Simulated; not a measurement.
Crystal: BaAs2Rh2.

```
Ba Rh As
1.0
    -2.03061    2.03061    6.53015
     2.03061   -2.03061    6.53015
     2.03061    2.03061   -6.53015
Ba Rh As
1 2 2
Direct
  0.00000 0.00000 0.00000
  0.25000 0.75000 0.50000
  0.75000 0.25000 0.50000
  0.64524 0.64524 0.00000
  0.35476 0.35476 0.00000
```

The cell is a database's computed one.

```yaml
Program: an electronic-structure code
Task: relaxation of cell and atoms
Functional: PBEsol
Potentials_or_basis: built-in PAW
Cutoff: "420 eV (not typed: the program's choice for these potentials)"
k_mesh: 9 × 9 × 9
Occupations: fermi-dirac, width 0.05 eV
Spin: no spin polarisation
```

At the start: volume 21.54 Å³/atom.

Q: How do energy, volume and symmetry change on relaxing?

A: It ends after 5 steps and the volume is 20.65 Å³/atom (-4.1 %); space group I4/mmm (No. 139, to 0.05 Å).

Step by step:
```csv
step,energy change (eV),largest force (eV/Å),volume (Å³)
1,0.0000,0.0330,107.71
2,-0.0329,0.2041,101.10
3,-0.0479,0.0069,103.44
4,-0.0481,0.0013,103.24
5,-0.0472,0.0010,103.24
```

Final structure:
```xyz
5
Lattice="-2.0079 2.0079 6.4019 2.0079 -2.0079 6.4019 2.0079 2.0079 -6.4019" Properties=species:S:1:pos:R:3 pbc="T T T"
Ba    0.0000    0.0000    0.0000
Rh    2.0079    0.0000    3.2009
Rh    0.0000    2.0079    3.2009
As    0.0000    0.0000    8.2240
As    0.0000    0.0000    4.5798
```

Caveat: the plane-wave basis is chosen anew once the cell has moved, so the energies of steps on either side of that aren't comparable; the PAW data sets come from PBE, with cores solved anew for the run's functional, which leaves a small shift of forces and pressure.

Cost: the PBEsol cell relaxation behind this (5 atoms in its input) took 44 s (wall time) on 2 threads of Intel Xeon Platinum 8259CL (Skylake/Cascade Lake), with a peak memory of 0.68 GiB. Launch command: `dft run input.yaml --threads 2 --pin off --max-ram 5632MiB --backend cpu --events-out ev --progress --plain --runs-dir out`. The host was shared, and the program was a development build.
